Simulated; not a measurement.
MnBr2:

```
Br Mn
1.0
     3.82000    0.00000    0.00000
    -1.91000    3.30822    0.00000
     0.00000    0.00000    6.19000
Br Mn
2 1
Direct
  0.66667 0.33333 0.75000
  0.33333 0.66667 0.25000
  0.00000 0.00000 0.00000
```

Base run:

* Program: an electronic-structure code
* Functional: PBEsol
* Potentials or basis: all-electron LAPW, scalar-relativistic
* Cutoff: 216 eV (chosen from the basis error)
* Basis error allowed: 0.002 eV/atom
* k mesh: 8 × 8 × 5
* Occupations: fermi-dirac, width 0.05 eV
* Spin: collinear spin, ferromagnetic start
* Starting moments: [0.0, 0.0, 4.0] μB
* Hubbard terms: Mn d U = 8 eV

Its results: band gap on the k mesh 3.36 eV, indirect (least direct gap 3.49 eV); pressure 1.9 GPa; net moment 5.00 μB per cell; site moments Br +0.02; Mn +4.78 μB; largest force 0.033 eV/Å.

Task: After a change of settings the same cell gave: band gap on the k mesh 3.19 eV, indirect (least direct gap 3.33 eV); pressure 0.4 GPa; net moment 5.00 μB per cell; site moments Br +0.06; Mn +4.69 μB; largest force 0.173 eV/Å. Which change was it?
A. hubbard terms from Mn d U = 8 eV to Mn d U = 2 eV
B. hubbard terms from Mn d U = 8 eV to none
C. k mesh from 8 × 8 × 5 to 6 × 6 × 4; hubbard terms from Mn d U = 8 eV to none
D. hubbard terms from Mn d U = 8 eV to Mn d U = 4 eV

Result: D.

Caveats: the magnetic state may not be the lowest; U is the effective U less J, on atomic orbitals that reach past the spheres; an odd mesh through Γ misses points on the zone boundary, where band edges often lie; the cell's inner coordinates are idealised or old, which leaves forces on the atoms; this functional lacks dispersion, which binds the layers, so the pressure and a relaxed spacing across them are unreliable; the density of states is complete only up to the lowest level of the last band computed.

Run times: 6 timed runs behind this (inputs of 3 atoms) took 13 to 17 s of wall time each (median 15 s), on 4 threads of Arm Neoverse V1 or Arm Neoverse V2. For example: PBEsol band structure, 13 s. Launch command: `dft run input.yaml --threads 4 --pin off --max-ram 12288MiB --backend cpu --events-out ev --progress --plain --runs-dir out`. The hosts were shared with other jobs. The program was a development build.
